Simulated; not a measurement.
**AlIr: the effect of functional**

Crystal: AlIr.

```
CELL_PARAMETERS angstrom
3.05329 0.00000 0.00000
0.00000 3.05329 0.00000
0.00000 0.00000 3.05329
ATOMIC_POSITIONS crystal
Ir 0.50000 0.50000 0.50000
Al 0.00000 0.00000 0.00000
```

The cell comes from a database or a generator and needn't be the stable form of this composition.

The cell isn't the ideal one: volume scaled by 1.06.

Alike in all runs:

- Program: an electronic-structure code
- Task: single point
- Potentials or basis: all-electron LAPW, scalar-relativistic
- Cutoff: 235 eV (chosen from the basis error)
- Basis error allowed: 0.001 eV/atom
- k mesh: 9 × 9 × 9
- Occupations: fermi-dirac, width 0.05 eV
- Spin: no spin polarisation

```tsv
functional	pressure (GPa)
LDA	-18.0
PBEsol	?
r2SCAN	-13.1
```

**Question.** What does the run with functional PBEsol give?

**Answer.** Pressure -13.7 GPa.

Timing: 3 timed runs behind this (inputs of 2 atoms) took 9.8 to 11 s of wall time each, on one thread of Intel Xeon at 2.7 GHz. The hosts were shared, so the times are rough. The program was a development build.
